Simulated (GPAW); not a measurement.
# Na2S (Fm-3m) in GPAW: a series of runs

Aim: see how the results for Na2S move with the level of theory and the settings. Levels: r2SCAN, PBE. Tasks: band structure, equation of state.

Program: GPAW 26.7.0. These are calculated values, not measurements. Logs are shortened: lines on timing, memory, paths and dates and some standing lists are left out, and cuts for length are marked. The log counts tension as positive stress, the text compression.

### Step 1. The crystal as given

The structure is cubic, space group Fm-3m (No. 225). Conventional cell: a = 6.547 Å, b = 6.547 Å, c = 6.547 Å, α = 90.00°, β = 90.00°, γ = 90.00°. Around S (site symmetry m-3m) lie 8 Na at 2.83 Å. Na (site symmetry -43m) is surrounded by 4 S at 2.83 Å.

### Step 2. Band structure, r2SCAN

The input, run.py:

```python
from ase import Atoms
from ase.dft.bandgap import bandgap
from ase.io import write
from ase.units import GPa
from gpaw import GPAW, PW

atoms = Atoms(['S', 'Na', 'Na'],
              cell=[[0.0, 3.2735, 3.2735],
                    [3.2735, 0.0, 3.2735],
                    [3.2735, 3.2735, 0.0]],
              scaled_positions=[[0.0, 0.0, 0.0],
                                [0.75, 0.75, 0.75],
                                [0.25, 0.25, 0.25]],
              pbc=True)

calc = GPAW(mode=PW(800),
            xc='MGGA_X_R2SCAN+MGGA_C_R2SCAN',
            kpts={'size': (7, 7, 7), 'gamma': True},
            occupations={'name': 'fermi-dirac', 'width': 0.05},
            nbands=20,
            convergence={'density': 1e-05, 'energy': 1e-05},
            maxiter=150,
            txt='gpaw.txt')
atoms.calc = calc
energy = atoms.get_potential_energy()
forces = atoms.get_forces()
stress = atoms.get_stress()
calc.write('gs.gpw')
write('result.traj', atoms)
print(f'Energy: {energy:.6f} eV')
print('Forces (eV/A):')
print(forces.round(4))
print('Stress (GPa):', (stress / GPa).round(3))
print('Fermi level:', round(calc.get_fermi_level(), 4), 'eV')
print(f'Gap: {bandgap(calc)[0]:.4f} eV, direct: {bandgap(calc, direct=True)[0]:.4f} eV')

path = atoms.cell.bandpath('GXWKGLUWLK,UX', npoints=60, eps=1e-4)
bs_calc = calc.fixed_density(kpts=path, symmetry='off', nbands=35,
                             convergence={'bands': 'CBM+6.0', 'eigenstates': 1e-6}, txt='bands.txt')
bs = bs_calc.band_structure()
bs.write('bs.json')
print(f'Gap on the path: {bandgap(bs_calc)[0]:.4f} eV')
```

Potentials or basis: GPAW PAW data sets (gpaw-data 1.2.1), pw.

Run with:

```console
$ OMP_NUM_THREADS=1 python run.py
```

gpaw.txt:

```text
__  _  _
 | _ |_)|_||  |
 |__||  | ||/\| - 26.7.0

Input parameters:
  mode=PW(ecut=800.0),
  convergence={'density': 1e-05, 'energy': 1e-05},
  kpts=MonkhorstPack(size=(7, 7, 7), gamma=True),
  maxiter=150,
  nbands=20,
  occupations=Occupations(name='fermi-dirac', width=0.05),
  xc=XC(name='MGGA_X_R2SCAN+MGGA_C_R2SCAN')

Diagonalizing LCAO Hamiltonian
Converting LCAO to pw mode

                      Na

            Na

       S

Atoms  # Å, Bohr magnetons
|   | symbol |        x |        y |        z |    initial magnetic moments |
|---|--------|----------|----------|----------|-----------------------------|
| 0 |      S | 0.000000 | 0.000000 | 0.000000 | ( 0.0000,  0.0000,  0.0000) |
| 1 |     Na | 4.910250 | 4.910250 | 4.910250 | ( 0.0000,  0.0000,  0.0000) |
| 2 |     Na | 1.636750 | 1.636750 | 1.636750 | ( 0.0000,  0.0000,  0.0000) |

Unit cell  # Å
| periodic |        x |        y |        z |  lengths |    angles |
|----------|----------|----------|----------|----------|-----------|
|      yes | 0.000000 | 3.273500 | 3.273500 | 4.629428 | 60.000000 |
|      yes | 3.273500 | 0.000000 | 3.273500 | 4.629428 | 60.000000 |
|      yes | 3.273500 | 3.273500 | 0.000000 | 4.629428 | 60.000000 |

Number of symmetries: 48
Symmetry operations  # r_c * U_cc + t_c -> r_c
|    | kind |            matrix            |
|----|------|------------------------------|
|  0 |  σ   |  1, 0, 0,  1, 0,-1,  1,-1, 0 |
|  1 |  C2  |  1, 0, 0,  1,-1, 0,  1, 0,-1 |
|  2 |  E   |  1, 0, 0,  0, 1, 0,  0, 0, 1 |
|  3 |  σ   |  1, 0, 0,  0, 0, 1,  0, 1, 0 |
|  4 |  C4  |  1, 0,-1,  1, 0, 0,  1,-1, 0 |
|  5 |  S6  |  1, 0,-1,  1,-1, 0,  1, 0, 0 |
|  6 |  σ   |  1, 0,-1,  0, 1,-1,  0, 0,-1 |
|  7 |  C3  |  1, 0,-1,  0, 0,-1,  0, 1,-1 |
|  8 |  S6  |  1,-1, 0,  1, 0, 0,  1, 0,-1 |
|  9 |  C4  |  1,-1, 0,  1, 0,-1,  1, 0, 0 |
| 10 |  C3  |  1,-1, 0,  0,-1, 1,  0,-1, 0 |
| 11 |  σ   |  1,-1, 0,  0,-1, 0,  0,-1, 1 |
| 12 |  σ   |  0, 1, 0,  1, 0, 0,  0, 0, 1 |
| 13 |  C4  |  0, 1, 0,  0, 1,-1, -1, 1, 0 |
| 14 |  C3  |  0, 1, 0,  0, 0, 1,  1, 0, 0 |
| 15 |  S6  |  0, 1, 0, -1, 1, 0,  0, 1,-1 |
| 16 |  C2  |  0, 1,-1,  1, 0,-1,  0, 0,-1 |
| 17 |  σ   |  0, 1,-1,  0, 1, 0, -1, 1, 0 |
| 18 |  S4  |  0, 1,-1,  0, 0,-1,  1, 0,-1 |
| 19 |  C4  |  0, 1,-1, -1, 1, 0,  0, 1, 0 |
| 20 |  C3  |  0, 0, 1,  1, 0, 0,  0, 1, 0 |
| 21 |  σ   |  0, 0, 1,  0, 1, 0,  1, 0, 0 |
| 22 |  S6  |  0, 0, 1,  0,-1, 1, -1, 0, 1 |
| 23 |  C4  |  0, 0, 1, -1, 0, 1,  0,-1, 1 |
| 24 |  S4  |  0, 0,-1,  1, 0,-1,  0, 1,-1 |
| 25 |  C3  |  0, 0,-1,  0, 1,-1,  1, 0,-1 |
| 26 |  C2  |  0, 0,-1,  0,-1, 0, -1, 0, 0 |
| 27 |  S6  |  0, 0,-1, -1, 0, 0,  0,-1, 0 |
| 28 |  S4  |  0,-1, 1,  1,-1, 0,  0,-1, 0 |
| 29 |  C4  |  0,-1, 1,  0, 0, 1, -1, 0, 1 |
| 30 |  C2  |  0,-1, 1,  0,-1, 0,  1,-1, 0 |
| 31 |  σ   |  0,-1, 1, -1, 0, 1,  0, 0, 1 |
| 32 |  C3  |  0,-1, 0,  1,-1, 0,  0,-1, 1 |
| 33 |  S6  |  0,-1, 0,  0, 0,-1, -1, 0, 0 |
| 34 |  S4  |  0,-1, 0,  0,-1, 1,  1,-1, 0 |
| 35 |  C2  |  0,-1, 0, -1, 0, 0,  0, 0,-1 |
| 36 |  C2  | -1, 1, 0,  0, 1, 0,  0, 1,-1 |
| 37 |  S6  | -1, 1, 0,  0, 1,-1,  0, 1, 0 |
| 38 |  S4  | -1, 1, 0, -1, 0, 1, -1, 0, 0 |
| 39 |  C3  | -1, 1, 0, -1, 0, 0, -1, 0, 1 |
| 40 |  S6  | -1, 0, 1,  0, 0, 1,  0,-1, 1 |
| 41 |  C2  | -1, 0, 1,  0,-1, 1,  0, 0, 1 |
| 42 |  C3  | -1, 0, 1, -1, 1, 0, -1, 0, 0 |
| 43 |  S4  | -1, 0, 1, -1, 0, 0, -1, 1, 0 |
[... 72 lines left out ...]
    |    d |        |       0.000 |    0.900 |

    Using partial waves for S as LCAO basis

  Na:
    name:    Sodium
    Z:       11.0
    valence: 7
    core:    4
    charge:  0.0  # [|e|]
    compensation charges:
      type: gauss
      rc: 0.37  # [Å]
      lmax: 2
    cutoffs:
      filter: 2.17  # [Å]
      core: 2.59  # [Å]
    projectors
    | kind |    occ | energy [eV] | rcut [Å] |
    |------|--------|-------------|----------|
    |   3s |  1.000 |      -2.744 |    1.201 |
    |   2p |  6.000 |     -28.672 |    1.217 |
    |   3p |  0.000 |      -0.743 |    1.217 |
    |    s |        |      24.468 |    1.201 |
    |    d |        |       0.000 |    1.238 |

    Using partial waves for Na as LCAO basis

Reference energy: -19694.840893  # eV

eigensolver:
  PPCG
  Converge bands: occupied
  niter=2

density mixing:
  MSR1-Mixer
  Pratt-step length: 0.05
  Maximum mixing coefficient: 0.75
  Old densities: 10
  SVD Regularization: 0.005
  Good broyden scale: 1.0
  Trust region scale: 1.0
  Backstep threshold: 4.0
  History deletion threshold: 6.0
  Fourier metric: weight=20.0, sigma=0.015

occupation numbers:
  Fermi-Dirac:
    width: 0.0500  # eV

poisson solver:
  ecut: 6400.0  # eV

xc functional:
  name: MGGA_X_R2SCAN+MGGA_C_R2SCAN with 2 nearest neighbor stencil

convergence criteria:
- Maximum integral of absolute [dens]ity change: 1e-05 electrons / valence electron
- Maximum [total energy] change in last 3 cyles: 1e-05 eV / valence electron
- Maximum integral of absolute [eigenst]ate change: 4e-08 eV^2 / valence electron
maximum number of iterations: 150

SCF iterations
|iter     | |      energy | eigst |  dens |
|---------|-|-------------|-------|-------|
|iter:   1| |  -20.282476 | -0.67 |       |
|iter:   2| |  -18.916825 | -1.57 | -1.13 |
|iter:   3| |  -24.732191 | -0.78 | -1.13 |
|iter:   4| |  -18.834229 | -0.62 | -0.63 |
|iter:   5| |  -18.693426 | -2.79 | -1.83 |
|iter:   6| |  -18.693528 | -4.26 | -2.91 |
|iter:   7| |  -18.693542c| -5.66 | -3.37 |
|iter:   8| |  -18.693542c| -7.66c| -4.15 |
|iter:   9| |  -18.693542c| -8.48c| -4.67 |
|iter:  10| |  -18.693542c| -8.88c| -5.43c|

Converged in 10 steps
Energy contributions relative to reference atoms: (reference = -19694.840893)

Energy contributions:
  Kinetic:          16.604472
  Coulomb:         -14.690683
  Zero:             -0.075416
  External:          0.000000
  Xc:              -20.531915
  Entropy:          -0.000000
  Spinorbit:         0.000000
  ----------------------------
  Free energy:     -18.693542
  Extrapolated:    -18.693542

dipole moment: (-20.924029, -20.924029, -20.924029)  # |e|*Ang

Fermi level: 2.023
Eigenvalues  # (at kpt = [0.000, 0.000, 0.000])
| band index |      eig [eV] | occ [0-2] |
|------------|---------------|-----------|
|          0 |       -23.054 |     2.000 |
|        ... |               |           |
|          2 |       -23.054 |     2.000 |
|          3 |       -23.004 |     2.000 |
|          4 |       -23.004 |     2.000 |
|          5 |       -23.004 |     2.000 |
|          6 |       -10.605 |     2.000 |
|          7 |        -0.032 |     2.000 |
[... 8 lines left out ...]
|         16 |        11.841 |     0.000 |
|         17 |        11.841 |     0.000 |
|        ... |               |           |
|         19 |        14.734 |     0.000 |

Gap: 3.019 eV
Transition (v -> c):
  (s=0, k=0, n=9, [0.00, 0.00, 0.00]) -> (s=0, k=0, n=10, [0.00, 0.00, 0.00])
No difference between direct/indirect transitions

Forces  # eV/Ang
|        x |       y |        z |
|----------|---------|----------|
|  0.00000 | 0.00000 |  0.00000 |  # S    0
| -0.00000 | 0.00000 |  0.00000 |  # Na   1
|  0.00000 | 0.00000 | -0.00000 |  # Na   2

Stress tensor  # eV/Ang^3
|        x |         y |         z |
|----------|-----------|-----------|
| 0.002076 |  0.000000 |  0.000000 |
| 0.000000 |  0.002076 | -0.000000 |
| 0.000000 | -0.000000 |  0.002076 |

# Writing to gs.gpw (mode='')
```

It took 4 min on 1 thread of Arm Neoverse V1, shared host; peak memory 0.47 GiB.

What came out:

```
Free energy             : -18.6935 eV
Pressure                : -0.3 GPa
Band gap on the k mesh  : 3.02 eV, direct
Band gap along the path : 3.02 eV, direct
```

Levels at the corners of the path, in eV from the valence-band top:
```tsv
point	band 6	band 7	band 8	band 9	band 10	band 11	band 12	band 13	band 14	band 15
Γ	-22.97	-10.57	0.00	0.00	0.00	3.02	8.37	8.37	8.37	9.87
X	-22.96	-10.25	-1.43	-0.45	-0.45	4.19	6.71	9.27	10.50	10.50
W	-22.96	-10.25	-0.99	-0.99	-0.57	5.16	7.86	7.95	7.95	11.35
K	-22.96	-10.25	-1.19	-0.91	-0.35	4.91	7.10	8.62	9.17	9.60
Γ	-22.97	-10.57	0.00	0.00	0.00	3.02	8.37	8.37	8.37	9.87
L	-23.00	-10.33	-1.61	-0.13	-0.13	5.46	6.90	7.65	7.65	12.00
U	-22.96	-10.25	-1.19	-0.91	-0.35	4.91	7.10	8.62	9.17	9.60
W	-22.96	-10.25	-0.99	-0.99	-0.57	5.16	7.86	7.95	7.95	11.35
L	-23.00	-10.33	-1.61	-0.13	-0.13	5.46	6.90	7.65	7.65	12.00
K	-22.96	-10.25	-1.19	-0.91	-0.35	4.91	7.10	8.62	9.17	9.60
U	-22.96	-10.25	-1.19	-0.91	-0.35	4.91	7.10	8.62	9.17	9.60
X	-22.96	-10.25	-1.43	-0.45	-0.45	4.19	6.71	9.27	10.50	10.50
```

Caveat: the PAW data sets were made with another functional, which shifts forces and pressure a little. r2SCAN opens gaps a little over a GGA but as a rule still falls short of measured ones.

[end of part 1 of 2]
